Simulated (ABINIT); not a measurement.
# Sn2Ir (P1) in ABINIT: convergence with cutoff

Aim: find how far cutoff must go before the results for Sn2Ir settle, at PBEsol. This setting moves, with any that are tied to it; all else stays.

Program: ABINIT 10.8.3 (patched build). These are calculated values, not measurements. Logs are shortened: lines on timing, memory, paths and dates and some standing lists are left out, and cuts for length are marked. The log counts tension as positive stress, the text compression.

### Step 1. The cell of the first run

The typed cell holds 3 atoms: a = 4.482 Å, b = 4.482 Å, c = 4.482 Å, α = 60.00°, β = 60.00°, γ = 60.00°.

The cell isn't the ideal one: atoms moved at random, drawn with an rms of 0.05 Å.

### Step 2. With cutoff 9 Ha

Contents of run.abi:

```
# Pseudopotentials
pp_dirpath "./"
pseudos "Ir.GGA_PBE-JTH.xml, Sn.GGA_PBE-JTH.xml"

# Structure
acell 8.469077441 8.469077441 8.469077441
rprim
     0.0000000000     0.7071067812     0.7071067812
     0.7071067812     0.0000000000     0.7071067812
     0.7071067812     0.7071067812     0.0000000000
ntypat 2
znucl 77 50
natom 3
typat 1 2 2
xred
    -0.0143340000     0.0127360000    -0.0045100000
     0.7592850000     0.7476920000     0.7362030000
     0.2471680000     0.2575440000     0.2459430000
chkprim 0
chksymtnons 0
tolsym 1.0e-6

# Plane-wave basis
ecut 9.0
pawecutdg 57.2
pawxcdev 0

# k points
kptopt 1
ngkpt 5 5 5
nshiftk 1
shiftk 0.0 0.0 0.0

# Exchange and correlation
ixc -116133

# Bands and occupations
nband 26
occopt 3
tsmear 0.00367493

# SCF cycle
nstep 100
tolvrs 1.0e-9

# Output
iomode 3
prtwf 0
prtden 0
prteig 0
prtebands 0
enunit 1
```

Potentials or basis: JTH PAW PBE v2.0.

Command:

```
$ abinit run.abi > log 2>&1
```

Run time: 50 s. Hardware: 1 thread of Arm Neoverse V1, shared host; peak memory 0.16 GiB.

The run converged. Its results:

```
Free energy                                           : -5884.6654 eV
Largest force                                         : 0.539 eV/Å
Band gap on the k mesh                                : none (metal or under the smearing width)
Valence electrons inside the program's atomic spheres : Ir 13.64; Sn 12.02
```

### Step 3. With cutoff 11 Ha

run.abi, as its differences from that of step 2:

```diff
@@ -23,3 +23,3 @@
 # Plane-wave basis
-ecut 9.0
+ecut 11.0
 pawecutdg 57.2
```

Potentials or basis: JTH PAW PBE v2.0.

Command:

```
$ abinit run.abi > log 2>&1
```

It took 79 s on 1 thread of Arm Neoverse V1, shared host; peak memory 0.17 GiB.

It converged, with:

```
Free energy                                           : -5892.2660 eV
Largest force                                         : 0.578 eV/Å
Band gap on the k mesh                                : none (metal or under the smearing width)
Valence electrons inside the program's atomic spheres : Ir 13.64; Sn 12.02, 12.01
```

### Step 4. With cutoff 13 Ha

run.abi, as its differences from that of step 3:

```diff
@@ -23,3 +23,3 @@
 # Plane-wave basis
-ecut 11.0
+ecut 13.0
 pawecutdg 57.2
```

Command:

```
$ abinit run.abi > log 2>&1
```

Wall time 1.7 min (1 thread of Arm Neoverse V1, shared host); peak memory 0.18 GiB.

Results (log left out):

```yaml
Free_energy: -5893.2268 eV
Largest_force: 0.578 eV/Å
Band_gap_on_the_k_mesh: none (metal or under the smearing width)
Valence_electrons_inside_the_program's_atomic_spheres: Ir 13.64; Sn 12.02
```

### Step 5. With cutoff 15.5 Ha

run.abi, as its differences from that of step 4:

```diff
@@ -23,3 +23,3 @@
 # Plane-wave basis
-ecut 13.0
+ecut 15.5
 pawecutdg 57.2
```

Command:

```
$ abinit run.abi > log 2>&1
```

Run time: 2 min. Hardware: 1 thread of Arm Neoverse V1, shared host; peak memory 0.2 GiB.

The run converged. Its results:

| Item | Value |
| --- | --- |
| Free energy | -5893.2702 eV |
| Largest force | 0.578 eV/Å |
| Band gap on the k mesh | none (metal or under the smearing width) |
| Valence electrons inside the program's atomic spheres | Ir 13.64; Sn 12.02 |

### Step 6. With cutoff 18.5 Ha

run.abi, as its differences from that of step 5:

```diff
@@ -23,3 +23,3 @@
 # Plane-wave basis
-ecut 15.5
+ecut 18.5
 pawecutdg 57.2
```

Potentials or basis: JTH PAW PBE v2.0.

Command:

```
$ abinit run.abi > log 2>&1
```

Run time: 2.8 min. Hardware: 1 thread of Arm Neoverse V1, shared host; peak memory 0.22 GiB.

The run converged. Its results:

* Free energy: -5893.3460 eV
* Largest force: 0.578 eV/Å
* Band gap on the k mesh: none (metal or under the smearing width)
* Valence electrons inside the program's atomic spheres: Ir 13.64; Sn 12.02

### Step 7. With cutoff 22 Ha

run.abi, as its differences from that of step 6:

```diff
@@ -23,3 +23,3 @@
 # Plane-wave basis
-ecut 18.5
+ecut 22.0
 pawecutdg 57.2
```

Command:

```
$ abinit run.abi > log 2>&1
```

Wall time 3.2 min (1 thread of Arm Neoverse V1, shared host); peak memory 0.24 GiB.

Results (log left out):

* Free energy: -5893.3678 eV
* Pressure: 1.2 GPa
* Largest force: 0.578 eV/Å
* Band gap on the k mesh: none (metal or under the smearing width)
* Valence electrons inside the program's atomic spheres: Ir 13.64; Sn 12.02

### Step 8. With cutoff 25.5 Ha

run.abi, as its differences from that of step 7:

```diff
@@ -23,3 +23,3 @@
 # Plane-wave basis
-ecut 22.0
+ecut 25.5
 pawecutdg 57.2
```

Command:

```
$ abinit run.abi > log 2>&1
```

It took 3.6 min on 1 thread of Arm Neoverse V1, shared host; peak memory 0.26 GiB.

Results (log left out):

* Free energy: -5893.3876 eV
* Pressure: 0.8 GPa
* Largest force: 0.578 eV/Å
* Band gap on the k mesh: none (metal or under the smearing width)
* Valence electrons inside the program's atomic spheres: Ir 13.64; Sn 12.02

### Step 9. With cutoff 29.5 Ha

run.abi, as its differences from that of step 8:

```diff
@@ -23,3 +23,3 @@
 # Plane-wave basis
-ecut 25.5
+ecut 29.5
 pawecutdg 57.2
```

Potentials or basis: JTH PAW PBE v2.0.

Command:

```
$ abinit run.abi > log 2>&1
```

It took 5.5 min on 1 thread of Arm Neoverse V1, shared host; peak memory 0.3 GiB.

The run converged. Its results:

| Property | Result |
| --- | --- |
| Free energy | -5893.4239 eV |
| Pressure | 0.9 GPa |
| Largest force | 0.578 eV/Å |
| Band gap on the k mesh | none (metal or under the smearing width) |
| Valence electrons inside the program's atomic spheres | Ir 13.64; Sn 12.02 |

### Step 10. With cutoff 35 Ha

run.abi, as its differences from that of step 9:

```diff
@@ -23,3 +23,3 @@
 # Plane-wave basis
-ecut 29.5
+ecut 35.0
 pawecutdg 57.2
```

Potentials or basis: JTH PAW PBE v2.0.

Command:

```
$ abinit run.abi > log 2>&1
```

run.abo:

```text
.Version 10.8.3 of ABINIT
 Symmetries : space group P1 (#  1); Bravais aP (primitive triclinic)
================================================================================
 Values of the parameters that define the memory need of the present run
     intxc =       0    ionmov =       0      iscf =      17    lmnmax =      18
     lnmax =       6     mgfft =      48  mpssoang =       3    mqgrid =    3001
     natom =       3  nloc_mem =       2    nspden =       1   nspinor =       1
    nsppol =       1      nsym =       1    n1xccc =       1    ntypat =       2
    occopt =       3   xclevel =       2
       mpw =        4265          nfft =      110592          nkpt =          63
 PAW method is used; the additional fine FFT grid is defined by:
   mgfftf=        60    nfftf =    216000
================================================================================
================================================================================

--------------------------------------------------------------------------------
------------- Echo of variables that govern the present computation ------------
--------------------------------------------------------------------------------
 -outvars: echo values of preprocessed input variables --------
            acell      8.4690774410E+00  8.4690774410E+00  8.4690774410E+00 Bohr
              amu      1.92220000E+02  1.18710000E+02
          chkprim           0
      chksymtnons           0
             ecut      3.50000000E+01 Hartree
           enunit           1
                       outvar_i_n : Printing only first  50 k-points.
              ixc     -116133
                       outvar_i_n : Printing only first  50 k-points.
         kptrlatt        5    0    0      0    5    0      0    0    5
          kptrlen      4.23453872E+01
            natom           3
            nband          26
            ngfft          48      48      48
          ngfftdg          60      60      60
             nkpt          63
            nstep         100
             nsym           1
           ntypat           2
                       prtocc : prtvol=0, do not print more k-points.
           occopt           3
        pawecutdg      5.72000000E+01 Hartree
         pawxcdev           0
           prtden           0
        prtebands           0
           prteig           0
            prtwf           0
            rprim      0.0000000000E+00  7.0710678120E-01  7.0710678120E-01
                       7.0710678120E-01  0.0000000000E+00  7.0710678120E-01
                       7.0710678120E-01  7.0710678120E-01  0.0000000000E+00
          spgroup           1
           tolsym      1.00000000E-06
           tolvrs      1.00000000E-09
           tsmear      3.67493000E-03 Hartree
            typat      1  2  2
           useylm           1
                       outvars : Printing only first  50 k-points.
           xangst      2.6068193983E-02 -5.9716635960E-02 -5.0640619966E-03
                       4.7024632519E+00  4.7392014689E+00  4.7756101098E+00
                       1.5955503019E+00  1.5626687580E+00  1.5994323269E+00
            xcart      4.9261747224E-02 -1.1284808713E-01 -9.5696902583E-03
                       8.8863676632E+00  8.9557928317E+00  9.0245951917E+00
                       3.0151530908E+00  2.9530159781E+00  3.0224890548E+00
             xred     -1.4334000000E-02  1.2736000000E-02 -4.5100000000E-03
                       7.5928500000E-01  7.4769200000E-01  7.3620300000E-01
                       2.4716800000E-01  2.5754400000E-01  2.4594300000E-01
            znucl       77.00000   50.00000

================================================================================

 chkinp: Checking input parameters for consistency.

================================================================================
== DATASET  1 ==================================================================

--- !DatasetInfo
iteration_state: {dtset: 1, }
dimensions: {natom: 3, nkpt: 63, mband: 26, nsppol: 1, nspinor: 1, nspden: 1, mpw: 4265, }
cutoff_energies: {ecut:  35.0, pawecutdg:  57.2, }
[... 107 lines left out ...]
    1        2.51066         13.63699201
    2        2.51086         12.01984488
    3        2.51086         12.01857863

================================================================================

 ----iterations are completed or convergence reached----

 Mean square residual over all n,k,spin=   69.254E-07; max=  10.425E-04
 reduced coordinates (array xred) for    3 atoms
      -0.014334000000      0.012736000000     -0.004510000000
       0.759285000000      0.747692000000      0.736203000000
       0.247168000000      0.257544000000      0.245943000000
 rms dE/dt=  3.6204E-02; max dE/dt=  3.4222E-02; dE/dt below (all hartree)
    1      -0.055131240126      0.026923673991      0.006856692856
    2       0.030863639936     -0.053795659743     -0.040919218400
    3       0.023598665571      0.027129863610      0.034221693902

 cartesian coordinates (angstrom) at end:
    1      0.02606819398275    -0.05971663596048    -0.00506406199665
    2      4.70246325188830     4.73920146886399     4.77561010983990
    3      1.59555030194420     1.56266875796596     1.59943232694163

 cartesian forces (hartree/bohr) at end:
    1     -0.00739325298586     0.00625714395706     0.00291174241016
    2      0.01051512286447    -0.00367334503105    -0.00151767102592
    3     -0.00312186987861    -0.00258379892601    -0.00139407138424
 frms,max,avg= 5.2389609E-03 1.0515123E-02  -3.022E-05  2.136E-05  1.587E-05 h/b

 cartesian forces (eV/Angstrom) at end:
    1     -0.38017635416636     0.32175527898700     0.14972781479030
    2      0.54070935782524    -0.18889099617851    -0.07804178195444
    3     -0.16053300365888    -0.13286428280848    -0.07168603283587
 frms,max,avg= 2.6939820E-01 5.4070936E-01  -1.554E-03  1.099E-03  8.161E-04 e/A
 length scales=  8.469077441000  8.469077441000  8.469077441000 bohr
              =  4.481642776109  4.481642776109  4.481642776109 angstroms
 Fermi (or HOMO) energy (eV) =   8.53924   Average Vxc (eV)= -11.24258
 Eigenvalues (   eV  ) for nkpt=  63  k points:
 kpt#   1, nband= 26, wtk=  0.00800, kpt=  0.0000  0.0000  0.0000 (reduced coord)
 -39.84407  -39.82302  -39.80465  -12.83183  -12.82909  -12.71192  -12.70798  -12.70684
 -12.54950  -12.54715  -12.54483  -12.41250  -12.41103   -2.99071    4.16934    4.19769
   4.24538    6.39329    6.49117    6.49412   12.06981   12.22746   12.35420   12.42358
  12.53534   12.57140
 prteigrs : prtvol=0 or 1, do not print more k-points.

--- !EnergyTerms
iteration_state     : {dtset: 1, }
comment             : Components of total free energy in Hartree
kinetic             :  3.33273072013562E+01
hartree             :  6.14767225136083E+01
xc                  : -1.72439432453930E+01
Ewald energy        : -1.63997867346574E+02
psp_core            :  8.65946358289495E+00
local_psp           : -1.77349962020687E+02
PAW spherical_terms :  3.85501228101170E+01
internal            : -2.16578156504677E+02
'-kT*entropy'       : -1.44906780384948E-03
total_energy        : -2.16579605572481E+02
total_energy_eV     : -5.89343130023499E+03
...

--- !EnergyTermsDC
iteration_state     : {dtset: 1, }
comment             : '"Double-counting" decomposition of free energy'
band_energy         : -1.51673487159039E+01
Ewald energy        : -1.63997867346574E+02
psp_core            :  8.65946358289495E+00
xc_dc               : -6.51335534111314E+01
PAW spherical_terms :  1.90611494170130E+01
internal            : -2.16578156473701E+02
'-kT*entropy'       : -1.44906780384948E-03
total_energy_dc     : -2.16579605541505E+02
total_energy_dc_eV  : -5.89343129939210E+03
...

--- !EnergyTermsWithPAWCore
iteration_state     : {dtset: 1, }
comment             : 'Components of total free energy, including PAW core contributions'
Total energy        : -3.01721897286312E+04
Total energy DC     : -3.01721897286002E+04
Total energy (eV)   : -8.21027108592803E+05
Total energy DC (eV): -8.21027108591960E+05
...

 Cartesian components of stress tensor (hartree/bohr^3)
  sigma(1 1)= -4.13708254E-05  sigma(3 2)=  3.17516584E-05
  sigma(2 2)= -3.71356171E-05  sigma(3 1)= -4.48511278E-07
  sigma(3 3)= -3.84456555E-05  sigma(2 1)=  3.34593389E-06

-Cartesian components of stress tensor (GPa)         [Pressure=  1.1469E+00 GPa]
- sigma(1 1)= -1.21717170E+00  sigma(3 2)=  9.34166043E-01
- sigma(2 2)= -1.09256758E+00  sigma(3 1)= -1.31956574E-02
- sigma(3 3)= -1.13111024E+00  sigma(2 1)=  9.84407737E-02

== END DATASET(S) ==============================================================
================================================================================

 -outvars: echo values of variables after computation  --------
            acell      8.4690774410E+00  8.4690774410E+00  8.4690774410E+00 Bohr
           etotal     -2.1657960554E+02
            fcart     -7.3932529859E-03  6.2571439571E-03  2.9117424102E-03
                       1.0515122864E-02 -3.6733450310E-03 -1.5176710259E-03
                      -3.1218698786E-03 -2.5837989260E-03 -1.3940713842E-03
            rprim      0.0000000000E+00  7.0710678120E-01  7.0710678120E-01
                       7.0710678120E-01  0.0000000000E+00  7.0710678120E-01
                       7.0710678120E-01  7.0710678120E-01  0.0000000000E+00
           strten     -4.1370825365E-05 -3.7135617118E-05 -3.8445655531E-05
                       3.1751658424E-05 -4.4851127845E-07  3.3459338900E-06
           xangst      2.6068193983E-02 -5.9716635960E-02 -5.0640619966E-03
                       4.7024632519E+00  4.7392014689E+00  4.7756101098E+00
                       1.5955503019E+00  1.5626687580E+00  1.5994323269E+00
             xred     -1.4334000000E-02  1.2736000000E-02 -4.5100000000E-03
                       7.5928500000E-01  7.4769200000E-01  7.3620300000E-01
                       2.4716800000E-01  2.5754400000E-01  2.4594300000E-01
 Calculation completed.
```

It took 6.7 min on 1 thread of Arm Neoverse V1, shared host; peak memory 0.34 GiB.

Results:

- Free energy: -5893.4313 eV
- Pressure: 1.1 GPa
- Largest force: 0.578 eV/Å
- Band gap on the k mesh: none (metal or under the smearing width)
- Valence electrons inside the program's atomic spheres: Ir 13.64; Sn 12.02

### Step 11. Result

```tsv
cutoff	energy less the tightest run, at zero smearing (meV/atom)	largest force (eV/Å)	SCF cycles	CPU time (s)	peak memory (GiB)
9 Ha	2922.03	0.539	12	50	0.16
11 Ha	388.46	0.578	15	79	0.17
13 Ha	68.16	0.578	15	100	0.18
15.5 Ha	53.68	0.578	15	120	0.2
18.5 Ha	28.44	0.578	15	170	0.22
22 Ha	21.16	0.578	15	190	0.24
25.5 Ha	14.56	0.578	14	220	0.26
29.5 Ha	2.46	0.578	15	330	0.3
35 Ha	0.00	0.578	16	400	0.34
```

Against the tightest run, the largest force stays within 0.005 eV/Å from 11 Ha on. Not settled before the last step: the energy (to 1 meV/atom). The tightest run that finished is the yardstick and may itself not be fully converged.

Caveats: the PAW data sets were made with another functional, which shifts forces and pressure a little.
